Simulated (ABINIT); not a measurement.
Set up this calculation in ABINIT 10.8.3 (patched build), as the native input.

```yaml
Task: band structure
Functional: HCTH407
Potentials_or_basis: JTH PAW PBE v2.0
Cutoff: 544 eV
k_mesh: 9 × 9 × 5
Occupations: fermi-dirac, width 0.05 eV
Spin: no spin polarisation
Fine-grid_cutoff: 1088.46 eV
Exchange_and_correlation_inside_the_PAW_spheres: full angular mesh (pawxcdev 0, this build's default; the released program takes 1)
```

The system is TiS2.

```
Ti S
1.0
     3.41200    0.00000    0.00000
    -1.70600    2.95488    0.00000
     0.00000    0.00000    5.69500
Ti S
1 2
Direct
  0.00000 0.00000 0.00000
  0.66667 0.33333 0.75000
  0.33333 0.66667 0.25000
```

The input as run:

run.abi

```
# Datasets: ground state, then fixed potential
ndtset 2

# Pseudopotentials
pp_dirpath "./"
pseudos "Ti.GGA_PBE-JTH.xml, S.GGA_PBE-JTH.xml"

# Structure
acell 3.412 3.412 5.695 Angstrom
rprim
     1.0000000000     0.0000000000     0.0000000000
    -0.5000000000     0.8660254038     0.0000000000
     0.0000000000     0.0000000000     1.0000000000
ntypat 2
znucl 22 16
natom 3
typat 1 2 2
xred
     0.0000000000     0.0000000000     0.0000000000
     0.6666666667     0.3333333333     0.7500000000
     0.3333333333     0.6666666667     0.2500000000

# Plane-wave basis
ecut 20.0
pawecutdg 40.0

# Exchange and correlation
ixc 27

# Bands and occupations
occopt 3
tsmear 0.05 eV

# SCF cycle
nstep 100

# Output
iomode 3
prtwf 0
prteig 0
prtebands 0
enunit 1
prtden1 1

# Dataset 1
kptopt1 1
ngkpt1 9 9 5
nshiftk1 1
shiftk1 0.0 0.0 0.0
nband1 16
tolvrs1 1.0e-9

# Dataset 2: bands along G-M-K-G-A-L-H-A
iscf2 -2
getden2 1
nband2 22
nbdbuf2 4
tolwfr2 1.0e-11
kptopt2 -7
ndivsm2 8
prteig2 1
prtvol2 -3
kptbounds2
     0.0000000000     0.0000000000     0.0000000000
     0.5000000000     0.0000000000     0.0000000000
     0.3333333333     0.3333333333     0.0000000000
     0.0000000000     0.0000000000     0.0000000000
     0.0000000000     0.0000000000     0.5000000000
     0.5000000000     0.0000000000     0.5000000000
     0.3333333333     0.3333333333     0.5000000000
     0.0000000000     0.0000000000     0.5000000000
```

Potentials or basis: JTH PAW PBE v2.0.

Launch:

```bash
$ abinit run.abi > log 2>&1
```

Results of the run:

The pressure is 2.0 GPa, the largest force is 0.560 eV/Å and the band gap on the k mesh is none (metal or under the smearing width). The valence electrons inside the program's atomic spheres are Ti 10.14; S 3.63.

Caveat: the PAW data sets were made with another functional, which shifts forces and pressure a little.

It took 2.4 min on 1 thread of Arm Neoverse V1 (shared host), peak memory 0.16 GiB.
